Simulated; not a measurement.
**From three elastic constants to directional properties of TiOs**

These are results of an electronic-structure code, DFT PBEsol, scalar-relativistic, plane waves, PAW, not measurements. Cutoff 420 eV, 14×14×14 k-points (Γ-centred), Fermi-Dirac smearing of 0.15 eV. No spin polarisation.

Equilibrium structure at this level:
```
Ti Os
1.0
     3.06186    0.00000    0.00000
     0.00000    3.06186    0.00000
     0.00000    0.00000    3.06186
Ti Os
1 1
Cartesian
  1.5309 1.5309 1.5309
  0.0000 0.0000 0.0000
```

In a metal, frequencies and elastic constants depend on the k mesh and the smearing, soft modes and shear constants most. Spin–orbit coupling is left out, which can shift energies with elements as heavy as these.

With ions relaxed, on the cubic axes: C11 = 489.7, C12 = 154.7, C44 = 125.8 GPa. The density is 13.774 g/cm³.

Question: Is the crystal stable against strain, and how anisotropic is it?

Answer: Born's conditions hold: C11 + 2C12 = 799.0, C11 − C12 = 335.0 and C44 = 125.8 GPa are all positive. B = (C11 + 2C12)/3 = 266.3 GPa. The two shear moduli are C44 and C′ = (C11 − C12)/2 = 167.5 GPa, so Zener's ratio is A = C44/C′ = 0.75: the shear C44 is the soft one, as in NaCl, KCl, the halide perovskites and the bcc metals V, Nb, Cr and Mo. The Cauchy pressure C12 − C44 is 28.9 GPa; it would vanish for pair forces between atoms on inversion centres at zero pressure, and a positive value is usual with metallic or many-body binding.

Question: Give the sound speeds along the three symmetry directions.

Answer: The Christoffel equation gives ρv² for each branch:
```tsv
direction	branch	ρv²	GPa	v (m/s)
[100]	L	C11	489.7	5963
[100]	T (×2)	C44	125.8	3022
[110]	L	(C11 + C12 + 2C44)/2	448.0	5703
[110]	T, u ∥ [001]	C44	125.8	3022
[110]	T, u ∥ [1-10]	(C11 − C12)/2	167.5	3487
[111]	L	(C11 + 2C12 + 4C44)/3	434.1	5614
[111]	T (×2)	(C11 − C12 + C44)/3	153.6	3339
```

Question: How does Young's modulus depend on direction?

Answer: Inverting gives S11 = 2.407, S12 = -0.578, S44 = 7.950 TPa⁻¹. Along a unit vector (l, m, n), 1/E = S11 − 2(S11 − S12 − S44/2)(l²m² + m²n² + n²l²), where the last bracket is 0, 1/4 and 1/3 for [100], [110] and [111]: E = 415, 345 and 326 GPa. With A < 1 the cube edge is stiffest. For a film on (001), the biaxial modulus is C11 + C12 − 2C12²/C11 = 547 GPa and the normal strain is −2C12/C11 = -0.63 times the in-plane one.

Wall times: PBEsol phonon run, 21 s on one thread of Intel Xeon 6975P-C (Granite Rapids); PBEsol elastic-constant run (2 atoms), 96 s on one thread of Arm Neoverse V1. Launch command: `dft run input.yaml --threads 1 --pin off --max-ram 3072MiB --backend cpu --events-out ev --progress --plain --runs-dir out`. Each time covers all that its run computed. The hosts were shared, so the times are rough. The program was a development build.
